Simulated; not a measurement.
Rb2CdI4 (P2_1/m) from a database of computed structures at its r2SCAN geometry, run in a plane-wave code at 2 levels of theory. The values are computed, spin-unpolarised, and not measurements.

The r2SCAN input:
```yaml
crystal:
  lattice:
    - [8.2634676292, 0.0, 0.0265807314]
    - [0.0, 8.3653051268, 0.0]
    - [-3.1939242896, 0.0, 9.5911416621]
  atoms:
    - { symbol: Rb, position: [0.2212612696, 0.25, 0.555449296] }
    - { symbol: Rb, position: [0.7787387304, 0.75, 0.444550704] }
    - { symbol: Rb, position: [0.2548108356, 0.25, 0.0645538007] }
    - { symbol: Rb, position: [0.7451891644, 0.75, 0.9354461993] }
    - { symbol: Cd, position: [0.7748553954, 0.25, 0.6983951727] }
    - { symbol: Cd, position: [0.2251446046, 0.75, 0.3016048273] }
    - { symbol: I, position: [0.5878107473, 0.25, 0.4153094127] }
    - { symbol: I, position: [0.4121892527, 0.75, 0.5846905873] }
    - { symbol: I, position: [0.9948745227, 0.0076665314, 0.2406792096] }
    - { symbol: I, position: [0.0051254773, 0.9923334686, 0.7593207904] }
    - { symbol: I, position: [0.0051254773, 0.5076665314, 0.7593207904] }
    - { symbol: I, position: [0.9948745227, 0.4923334686, 0.2406792096] }
    - { symbol: I, position: [0.581953372, 0.25, 0.8810439344] }
    - { symbol: I, position: [0.418046628, 0.75, 0.1189560656] }
kpoints:
  mp_grid: { grid: [4, 4, 4] }
  band_path:
    path:
      - [0.0, 0.0, 0.0]
      - [0.0, 0.5, 0.0]
      - [0.0, 0.5, 0.5]
      - [0.0, 0.0, 0.5]
      - [-0.5, 0.0, 0.5]
      - [-0.5, 0.5, 0.5]
      - [-0.5, 0.5, 0.0]
      - [-0.5, 0.0, 0.0]
    npoints: 1
hamiltonian:
  xc: r2scan
scf:
  occupations: { method: fixed }
  n_extra_bands: 7
output:
  forces: true
  stress: true
  eigenvalues: true
```

Main results, then, where recorded, the levels near the gap in eV from the Fermi energy (columns number the bands from 0), one row a point of the path (Γ, Z, D, B, A, E, C₂, Y₂):
```
Crystal: 14 atoms, lattice volume = 663.712 Å³
Symmetry: 4 space group operations
Space group: P21/m (ITA 11)
```
```
Basis set: ecut = 500 eV, 16813 PW (Γ)
k-points: 30 of 64
SCF 1 converged in 8 iterations: F = -89890.995684 eV  dr2 = 7.76e-9
Free energy (F): -89890.995684 eV
Fermi energy:    2.658580 eV
--- Forces (eV/Å), atoms counted from 1 ---
  atom   1  Rb      0.00057      0.00000      0.00166
  atom   2  Rb    -0.00057      0.00000    -0.00166
  atom   3  Rb      0.00261      0.00000    -0.00037
  atom   4  Rb    -0.00261      0.00000      0.00037
  atom   5  Cd    -0.00118      0.00000    -0.00047
  atom   6  Cd      0.00118      0.00000      0.00047
  atom   7  I       0.00120      0.00000      0.00028
  atom   8  I     -0.00120      0.00000    -0.00028
  atom   9  I     -0.00179    -0.00050      0.00025
  atom  10  I       0.00179      0.00050    -0.00025
  atom  11  I       0.00179    -0.00050    -0.00025
  atom  12  I     -0.00179      0.00050      0.00025
  atom  13  I     -0.00169      0.00000    -0.00032
  atom  14  I       0.00169      0.00000      0.00032
--- Stress (GPa, compression-positive) ---
       -0.009120       0.000000      -0.002614
        0.000000      -0.000380       0.000000
       -0.002614       0.000000      -0.005164
  P = ⅓ Tr σ = -0.0049 GPa (-0.049 kbar)
```
```tsv
band_102	band_103	band_104	band_105	band_106	band_107	band_108
-0.337	-0.266	-0.124	0.000	3.383	3.916	5.071
-0.425	-0.425	-0.403	-0.403	4.038	4.038	5.532
-0.456	-0.456	-0.362	-0.362	4.210	4.210	5.523
-0.415	-0.380	-0.093	-0.039	3.916	3.916	5.226
-0.406	-0.362	-0.114	-0.081	3.943	3.968	5.346
-0.475	-0.475	-0.436	-0.436	4.288	4.288	5.765
-0.470	-0.470	-0.362	-0.362	4.040	4.040	5.416
-0.432	-0.426	-0.112	-0.092	3.704	3.865	5.081
```

The r2SCAN gap is direct at Γ: 3.38 eV.

Problem. Another run on the same cell gave
```
Basis set: ecut = 420 eV, 12937 PW (Γ)
k-points: 8
SCF 1 stopped early in 2 iterations: F = -89697.571633 eV  dr2 = 5.00e-4
SCF 2 stopped early in 6 iterations: F = -89744.400021 eV  dr2 = 1.64e-5
hybrid outer 1: dexx = +4.858e-2 eV, tail = 1.62e-4 eV
SCF 3 converged in 5 iterations: F = -89744.399766 eV  dr2 = 1.67e-9
hybrid outer 2: dexx = +3.559e-6 eV, tail = 1.16e-7 eV, Δε = 3.14e-3 eV, ΔF = 1.07e-2 eV/Å
SCF 4 converged in 2 iterations: F = -89744.399767 eV  dr2 = 7.27e-10
hybrid outer 3: dexx = +1.814e-9 eV, tail = 1.77e-9 eV, Δε = 1.87e-4 eV, ΔF = 2.16e-4 eV/Å
Free energy (F): -89744.399767 eV
Fermi energy:    1.944955 eV
--- Forces (eV/Å), atoms counted from 1 ---
  atom   1  Rb      0.00828      0.00000      0.00422
  atom   2  Rb    -0.00828      0.00000    -0.00422
  atom   3  Rb    -0.00080      0.00000    -0.00304
  atom   4  Rb      0.00080      0.00000      0.00304
  atom   5  Cd    -0.00459      0.00000    -0.00266
  atom   6  Cd      0.00459      0.00000      0.00266
  atom   7  I       0.00611      0.00000      0.06268
  atom   8  I     -0.00611      0.00000    -0.06268
  atom   9  I       0.02664    -0.04824      0.01111
  atom  10  I     -0.02664      0.04824    -0.01111
  atom  11  I     -0.02664    -0.04824    -0.01111
  atom  12  I       0.02664      0.04824      0.01111
  atom  13  I       0.03447      0.00000    -0.04435
  atom  14  I     -0.03447      0.00000      0.04435
--- Stress (GPa, compression-positive) ---
        0.167102       0.000000       0.005994
        0.000000       0.232696       0.000000
        0.005994       0.000000       0.128625
  P = ⅓ Tr σ = 0.1761 GPa (1.761 kbar)
```
```tsv
band_102	band_103	band_104	band_105	band_106	band_107	band_108
-0.370	-0.285	-0.133	0.000	4.551	5.201	6.228
-0.465	-0.465	-0.434	-0.434	5.311	5.311	6.662
-0.498	-0.498	-0.394	-0.394	5.528	5.528	6.646
-0.466	-0.407	-0.099	-0.043	5.194	5.196	6.319
-0.436	-0.408	-0.121	-0.088	5.236	5.260	6.460
-0.518	-0.518	-0.477	-0.477	5.621	5.621	6.926
-0.514	-0.514	-0.395	-0.395	5.326	5.326	6.601
-0.484	-0.478	-0.119	-0.099	4.966	5.139	6.266
```
Which level of theory gave it?

Solution. It is PBE0, judged by the exchange loop and the size of the gap (a near hybrid could fit too), on 2×2×2; the blocks that differ from the first input, but for the band path:
```yaml
kpoints:
  mp_grid: { grid: [2, 2, 2] }
hamiltonian:
  xc: pbe0
```
The PBE0 gap is direct at Γ: 4.55 eV. The mean stress, +0.2 GPa, is small, and the program warns that its thresholds are loose for a hybrid's stress.

The hybrids run on coarser meshes, which limits their stresses and small splittings of levels.

Totals of different functionals can't be compared.

Spin-orbit coupling is left out, which matters wherever the heavy atoms make up the band edges.

Wall time of the runs with 14 atoms in the input: PBE band structure, 9.7 s; r2SCAN single point, 18 s; r2SCAN relaxation, 30 s; PBE relaxation, 31 s; PBE0 single point, 2.3 min. They ran on one NVIDIA H100 GPU, with 2 threads of AMD EPYC 7R13 (Zen 3). Each time covers all that its run computed. The hosts were shared with other jobs. The program was a development build.
